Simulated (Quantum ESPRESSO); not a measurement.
Set up this calculation in Quantum ESPRESSO 7.5, as the native input.

* Task: single point
* Functional: HSE06
* Potentials or basis: PseudoDojo 0.4 FR PBE standard
* Cutoff: 1143 eV
* Density cutoff: 4572 eV
* k mesh: 6 × 6 × 6
* Occupations: fermi-dirac, width 0.05 eV
* Spin: spin-orbit coupling, no magnetisation
* q mesh for exact exchange: 3 × 3 × 3
* Cutoff for exact exchange: 2285.76 eV
* Mixing beta: 0.5
* Most SCF iterations: 120
* SCF threshold: 1e-07 Ry

Crystal: HfN.

```
CELL_PARAMETERS angstrom
0.00000 2.25600 2.25600
2.25600 0.00000 2.25600
2.25600 2.25600 0.00000
ATOMIC_POSITIONS crystal
Hf 0.00000 0.00000 0.00000
N 0.50000 0.50000 0.50000
```

The input as run:

pw.in

```
&CONTROL
  calculation = 'scf'
  prefix = 'pwscf'
  outdir = './tmp'
  pseudo_dir = './pseudo'
  tprnfor = .true.
  disk_io = 'nowf'
/
&SYSTEM
  ibrav = 0
  nat = 2
  ntyp = 2
  ecutwfc = 84
  nbnd = 28
  input_dft = 'hse'
  occupations = 'smearing'
  smearing = 'fd'
  degauss = 0.00367493
  noncolin = .true.
  lspinorb = .true.
  nqx1 = 3
  nqx2 = 3
  nqx3 = 3
  ecutfock = 168
/
&ELECTRONS
  conv_thr = 1d-07
  electron_maxstep = 120
  mixing_beta = 0.5
  adaptive_thr = .true.
/
ATOMIC_SPECIES
Hf   178.4900 Hf.upf
N     14.0070 N.upf
CELL_PARAMETERS angstrom
   0.0000000000    2.2560000000    2.2560000000
   2.2560000000    0.0000000000    2.2560000000
   2.2560000000    2.2560000000    0.0000000000
ATOMIC_POSITIONS crystal
Hf     0.0000000000    0.0000000000    0.0000000000
N      0.5000000000    0.5000000000    0.5000000000
K_POINTS automatic
6 6 6 0 0 0
```

Potentials or basis: PseudoDojo 0.4 FR PBE standard.

Command:

```console
$ OMP_NUM_THREADS=1 mpirun -n 2 pw.x -nk 2 -in pw.in > pw.out
```

It took 15 min on 2 MPI ranks on Arm Neoverse V1, with other jobs on the host, peak memory 5.2 GiB a rank.
